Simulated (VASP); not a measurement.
**GeSe2: single point with PBE**

The system is GeSe2.

```xyz
6
Lattice="-2.9683 2.9683 4.7857 2.9683 -2.9683 4.7857 2.9683 2.9683 -4.7857" Properties=species:S:1:pos:R:3 pbc="T T T"
Se    1.5012    1.4159   -1.2486
Se    1.3916    4.4061    1.2234
Se    1.5477   -1.4378    5.9779
Se    1.4794    1.6029    3.5223
Ge    0.0380    0.0085   -0.0048
Ge   -0.0352    2.9641    2.3780
```

The cell comes from a database or a generator and needn't be the stable form of this composition.

The cell isn't the ideal one: atoms moved at random, drawn with an rms of 0.05 Å.

* Program: VASP 6.6.1
* Task: single point
* Functional: PBE
* Potentials or basis: VASP PAW PBE potentials, release 64 (Se, Ge_d)
* Cutoff: 520 eV
* k mesh: 6 × 6 × 6
* Occupations: fermi-dirac, width 0.05 eV
* Spin: no spin polarisation
* Further INCAR settings: ALGO = Normal; EDIFF = 1e-07; NBANDS = 35

```json
{
  "Pressure": "2.8 GPa",
  "Largest force": "0.807 eV/Å",
  "Band gap on the k mesh": "1.51 eV, indirect (least direct gap 1.82 eV)"
}
```

Forces in eV/Å, atoms in the order of the input:
```
Se  -0.327  0.557  0.365
Se   0.492  0.458 -0.395
Se  -0.334 -0.591 -0.435
Se   0.372 -0.512  0.379
Ge  -0.340  0.061  0.036
Ge   0.136  0.028  0.051
```

Stress tensor (GPa, compression positive):
```
 2.99  0.34 -0.17
 0.34  3.20 -0.07
-0.17 -0.07  2.16
```

Levels at points of the mesh, in eV from the valence-band top:
```tsv
k point	band 22	band 23	band 24	band 25	band 26	band 27	band 28	band 29	band 30	band 31
(0.00, 0.00, 0.00)	-1.75	-1.71	-0.38	-0.31	0.00	1.82	2.59	2.78	4.45	4.52
(0.50, 0.00, 0.00)	-2.22	-1.10	-0.95	-0.58	-0.31	2.22	2.69	3.85	4.23	4.90
(0.00, 0.50, 0.00)	-2.20	-1.03	-0.94	-0.58	-0.32	2.15	2.70	3.88	4.18	4.99
(0.00, 0.50, 0.50)	-2.28	-1.06	-0.93	-0.57	-0.31	2.20	2.70	3.82	4.24	5.00
(0.50, 0.00, 0.50)	-2.31	-1.13	-0.98	-0.55	-0.31	2.22	2.68	3.91	4.18	4.96
(0.50, 0.50, 0.00)	-1.98	-0.92	-0.87	-0.28	-0.22	1.84	2.22	3.88	3.94	4.46
(0.00, 0.00, 0.50)	-2.00	-0.85	-0.81	-0.30	-0.27	1.84	2.23	3.79	3.90	4.40
(0.50, 0.50, 0.50)	-2.01	-1.95	-1.82	-0.43	-0.41	1.51	1.98	2.98	3.06	4.58
```

Run time: 6.5 min on 1 thread of AMD EPYC 9R45 96-Core Processor (Zen 5) (shared host), peak memory 0.66 GiB.

A k mesh can miss the band edges.
